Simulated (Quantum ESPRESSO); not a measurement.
# TlBr: equation of state with PBE

Crystal: TlBr.

```xyz
2
Lattice="0.0000 3.3420 3.3420 3.3420 0.0000 3.3420 3.3420 3.3420 0.0000" Properties=species:S:1:pos:R:3 pbc="T T T"
Tl    0.0000    0.0000    0.0000
Br    3.3420    3.3420    3.3420
```

The cell comes from a database or a generator and needn't be the stable form of this composition.

| Item | Value |
| --- | --- |
| Program | Quantum ESPRESSO 7.5 |
| Task | equation of state |
| Functional | PBE |
| Potentials or basis | SSSP 1.3 efficiency PBE |
| Cutoff | 748 eV |
| Density cutoff | 5987 eV |
| k mesh | 7 × 7 × 7 |
| Occupations | fermi-dirac, width 0.05 eV |
| Spin | no spin polarisation |
| Mixing beta | 0.5 |
| Most SCF iterations | 120 |
| SCF threshold | 4e-10 Ry |

```
Equilibrium volume                      : 38.84 Å³/atom
Bulk modulus                            : 16.2 GPa
Pressure derivative of the bulk modulus : 4.8
```

Energy against volume, from the lowest point:
| volume (Å³/atom) | energy (meV/atom) |
| --- | --- |
| 35.088 | 22.34 |
| 35.835 | 13.78 |
| 36.582 | 7.47 |
| 37.328 | 3.24 |
| 38.075 | 0.80 |
| 38.821 | 0.00 |
| 39.568 | 0.65 |

All runs of the series together: 5.3 min on 1 thread of Arm Neoverse V1, on a shared host.

The run has no spin-orbit coupling, so splittings on Tl are missing.
